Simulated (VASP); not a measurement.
Runs of VASP 6.6.1 on NbRu. The structure is tetragonal, space group P4/mmm (No. 123). The conventional cell has a = 3.000 Å, b = 3.000 Å, c = 3.380 Å, α = 90.00°, β = 90.00°, γ = 90.00°. Ru (site symmetry 4/mmm) has 8 Nb at 2.71 Å and 4 Ru at 3.00 Å as nearest neighbours. Nb (site symmetry 4/mmm) is surrounded by 8 Ru at 2.71 Å and 4 Nb at 3.00 Å. 

```tsv
task	spin	cell	cutoff (eV)	pressure (GPa)	relaxed volume (Å³/atom)
band structure	SOC, no magnetisation	as given	520	0.0	-
band structure	off	as given	520	-0.1	-
relaxation of cell and atoms	off	relaxed	600	0.0	(a)
relaxation of cell and atoms	SOC, no magnetisation	relaxed	600	0.0	15.21
```

Alike in all rows: level LDA; potentials or basis VASP PAW LDA potentials, release 64 (Ru_pv, Nb_sv); k mesh 7 × 7 × 6; smearing fermi-dirac 0.05 eV.

Problem. Estimate the missing entries.

Solution. (a) 15.20.

Not every run made on this cell is shown here.

Cost: 4 timed runs behind this (inputs of 2 atoms) needed 55 s to 8.9 min of wall time each, on one MPI rank of AMD EPYC 9R45 (Zen 5). The hosts were shared with other jobs, which can slow a run.
